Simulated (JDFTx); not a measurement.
# ZrC (Fm-3m) in JDFTx: further runs, part 2 of 2

JDFTx 1.7.0 (patched build).

## (3) Single point, PBE0 (exact-exchange share 0.2)

File ZrC.in:

```
lattice \
    0.0000000000     4.4692022847     4.4692022847 \
    4.4692022847     0.0000000000     4.4692022847 \
    4.4692022847     4.4692022847     0.0000000000
coords-type Cartesian
ion Zr     4.4692022847     4.4692022847     4.4692022847 1
ion C      0.0000000000     0.0000000000     0.0000000000 1

ion-species pseudo/Zr.upf
ion-species pseudo/C.upf
elec-cutoff 41 328
elec-ex-corr hyb-PBE0
exchange-parameters 0.2
kpoint-folding 2 2 2
elec-smearing Fermi 0.0018374661
elec-n-bands 14
electronic-SCF nIterations 100 energyDiffThreshold 1e-07
electronic-minimize nIterations 30 energyDiffThreshold 1e-7
converge-empty-states yes
forces-output-coords Cartesian

dump-name run.$VAR
dump End Ecomponents EigStats BandEigs Kpoints Forces Stress ElecDensity Dtot KEdensity
```

Potentials or basis: PseudoDojo-SR-PBE-0.5-standard with smoothed tails.

Started as:

```sh
> jdftx -c 1 -i ZrC.in -o ZrC.out
```

The program printed:

```text
*************** JDFTx 1.7.0 (patched build) ***************

[... 9 lines left out ...]
---------- Initializing the Grid ----------
R =
[            0       4.4692       4.4692  ]
[       4.4692            0       4.4692  ]
[       4.4692       4.4692            0  ]
unit cell volume = 178.534
G =
[  -0.702943   0.702943   0.702943  ]
[   0.702943  -0.702943   0.702943  ]
[   0.702943   0.702943  -0.702943  ]
Minimum fftbox size, Smin = [  52  52  52  ]
Chosen fftbox size, S = [  54  54  54  ]

---------- Initializing tighter grid for wavefunction operations ----------
R =
[            0       4.4692       4.4692  ]
[       4.4692            0       4.4692  ]
[       4.4692       4.4692            0  ]
unit cell volume = 178.534
G =
[  -0.702943   0.702943   0.702943  ]
[   0.702943  -0.702943   0.702943  ]
[   0.702943   0.702943  -0.702943  ]
Minimum fftbox size, Smin = [  40  40  40  ]
Chosen fftbox size, S = [  40  40  40  ]

---------- Exchange Correlation functional ----------
Initalized PBE GGA exchange.
Initalized PBE GGA correlation.
Will include 0.2 x exact exchange.

---------- Setting up pseudopotentials ----------
Width of ionic core gaussian charges (only for fluid interactions / plotting) set to 0

Reading pseudopotential file 'pseudo/Zr.upf':
  'Zr' pseudopotential, 'PBE' functional
  Generated using ONCVPSP code by D. R. Hamann
[... 87 lines left out ...]
SCF: Cycle:  2   F: -52.929506873499335   dF: +1.182e-03   |Residual|: 6.369e-03   |deigs|: 8.894e-03
	FillingsUpdate:  mu: +0.562625189  nElectrons: 16.000000
SCF: Cycle:  3   F: -52.929828736967075   dF: -3.219e-04   |Residual|: 3.335e-03   |deigs|: 9.927e-04
	FillingsUpdate:  mu: +0.562209954  nElectrons: 16.000000
SCF: Cycle:  4   F: -52.929690625980484   dF: +1.381e-04   |Residual|: 7.266e-04   |deigs|: 5.180e-04
	FillingsUpdate:  mu: +0.562282903  nElectrons: 16.000000
SCF: Cycle:  5   F: -52.929717229123789   dF: -2.660e-05   |Residual|: 1.736e-04   |deigs|: 1.528e-04
	FillingsUpdate:  mu: +0.562288873  nElectrons: 16.000000
SCF: Cycle:  6   F: -52.929716780254594   dF: +4.489e-07   |Residual|: 1.095e-04   |deigs|: 8.472e-06
[... 190 lines left out ...]
	FillingsUpdate:  mu: +0.559893732  nElectrons: 16.000000
SCF: Cycle:  0   F: -52.939508558262240   dF: -1.997e-11   |Residual|: 1.258e-08   |deigs|: 1.611e-09
	FillingsUpdate:  mu: +0.559893730  nElectrons: 16.000000
SCF: Cycle:  1   F: -52.939508559545885   dF: -1.284e-09   |Residual|: 9.925e-08   |deigs|: 1.033e-09
SCF: Converged (|Delta E|<1.000000e-07 for 2 iters).

	FillingsUpdate:  mu: +0.559893730  nElectrons: 16.000000
VxxLoop: Iter:  8   F: -52.939508559545885   dF: -1.304e-09
Setting wave functions to eigenvectors of Hamiltonian
Converging empty states (this may take a while): |deigs|: 1.409e-09
Computing exact exchange ... done.

# Stress tensor in Cartesian coordinates [Eh/a0^3]:
[ -7.59208e-05            0            0  ]
[            0 -7.59208e-05            0  ]
[            0            0 -7.59208e-05  ]

# Ionic positions in cartesian coordinates:
ion Zr   4.469202284700000   4.469202284700000   4.469202284700000 1
ion C   0.000000000000000   0.000000000000000   0.000000000000000 1

# Forces in Cartesian coordinates:
force Zr  -0.000000000000000  -0.000000000000000   0.000000000000000 1
force C  -0.000000000000000   0.000000000000000   0.000000000000000 1

# Energy components:
   Eewald =      -46.8871308238308586
       EH =        6.2200903497710449
     Eloc =      -27.1920738237787312
      Enl =        5.0936030017272760
      Exc =       -9.8893956182438476
 Exc_core =        2.8705719630140663
      EXX =       -1.3853760654922893
       KE =       18.2302024574438022
-------------------------------------
     Etot =      -52.9395085593895445
       TS =        0.0000000001563418
-------------------------------------
        F =      -52.9395085595458852

IonicMinimize: Iter:   0  F: -52.939508559545885  |grad|_K:  2.521e-42
IonicMinimize: Converged (|grad|_K<1.000000e-04).

#--- Lowdin population analysis ---
# oxidation-state Zr +1.194
# oxidation-state C -1.095

Dumping 'run.eigStats' ...
	eMin: -1.350251 at state 0 ( [ +0.000000 +0.000000 +0.000000 ] spin 0 )
	HOMO: +0.522343 at state 2 ( [ +0.000000 +0.500000 +0.500000 ] spin 0 )
	mu  : +0.559894
	LUMO: +0.596426 at state 0 ( [ +0.000000 +0.000000 +0.000000 ] spin 0 )
	eMax: +0.951341 at state 2 ( [ +0.000000 +0.500000 +0.500000 ] spin 0 )
	HOMO-LUMO gap: +0.074083
	Optical gap  : +0.202875 at state 2 ( [ +0.000000 +0.500000 +0.500000 ] spin 0 )
Done!
```

The run converged, but some of its settings lie outside the range that counts as converged, so its numbers aren't taken as properties of the crystal.

What came out:

```
Free energy     : -1440.5574 eV
Pressure        : 2.2 GPa
Loewdin charges : Zr +1.19; C -1.09 e
```

Caveat: the k mesh is coarse (spacing up to 1.15 Å⁻¹), so the values aren't converged, least of all with exact exchange; the hybrid runs on potentials with a model core; the potentials were made for another functional, which shifts forces and pressure.

## (4) Single point, PBE0 (exact-exchange share 0.25)

ZrC.in, as its differences from that of step 3:

```diff
@@ -12,3 +12,3 @@
 elec-ex-corr hyb-PBE0
-exchange-parameters 0.2
+exchange-parameters 0.25
 kpoint-folding 2 2 2
@@ -22,2 +22,2 @@
 dump-name run.$VAR
-dump End Ecomponents EigStats BandEigs Kpoints Forces Stress ElecDensity Dtot KEdensity
+dump End Ecomponents EigStats BandEigs Kpoints Forces Stress
```

Started as:

```sh
> jdftx -c 1 -i ZrC.in -o ZrC.out
```

The run converged, but some of its settings lie outside the range that counts as converged, so its numbers aren't taken as properties of the crystal.

Results:

| Property | Result |
| --- | --- |
| Free energy | -1439.3497 eV |
| Pressure | 1.7 GPa |
| Loewdin charges | Zr +1.20; C -1.10 e |

Caveat: the k mesh is coarse (spacing up to 1.15 Å⁻¹), so the values aren't converged, least of all with exact exchange; the atomic charges don't sum to the cell's charge; the hybrid runs on potentials with a model core; the potentials were made for another functional, which shifts forces and pressure.

## (5) Single point, PBE0 (exact-exchange share 0.3)

ZrC.in, as its differences from that of step 4:

```diff
@@ -12,3 +12,3 @@
 elec-ex-corr hyb-PBE0
-exchange-parameters 0.25
+exchange-parameters 0.3
 kpoint-folding 2 2 2
```

Started as:

```sh
> jdftx -c 1 -i ZrC.in -o ZrC.out
```

The run converged, but some of its settings lie outside the range that counts as converged, so its numbers aren't taken as properties of the crystal.

What came out:

```
Free energy     : -1438.1484 eV
Pressure        : 1.2 GPa
Loewdin charges : Zr +1.21; C -1.11 e
```

Caveat: the k mesh is coarse (spacing up to 1.15 Å⁻¹), so the values aren't converged, least of all with exact exchange; the atomic charges don't sum to the cell's charge; the hybrid runs on potentials with a model core; the potentials were made for another functional, which shifts forces and pressure.

## (6) Single point, PBE0 (exact-exchange share 0.4)

ZrC.in, as its differences from that of step 5:

```diff
@@ -12,3 +12,3 @@
 elec-ex-corr hyb-PBE0
-exchange-parameters 0.3
+exchange-parameters 0.4
 kpoint-folding 2 2 2
```

Potentials or basis: PseudoDojo-SR-PBE-0.5-standard with smoothed tails.

Started as:

```sh
> jdftx -c 1 -i ZrC.in -o ZrC.out
```

These settings aren't checked as converged: the numbers below hold their error.

Results:

```yaml
Free_energy: -1435.7649 eV
Pressure: 0.2 GPa
Loewdin_charges: Zr +1.23; C -1.12 e
```

Caveat: the k mesh is coarse (spacing up to 1.15 Å⁻¹), so the values aren't converged, least of all with exact exchange; the atomic charges don't sum to the cell's charge; the hybrid runs on potentials with a model core; the potentials were made for another functional, which shifts forces and pressure.
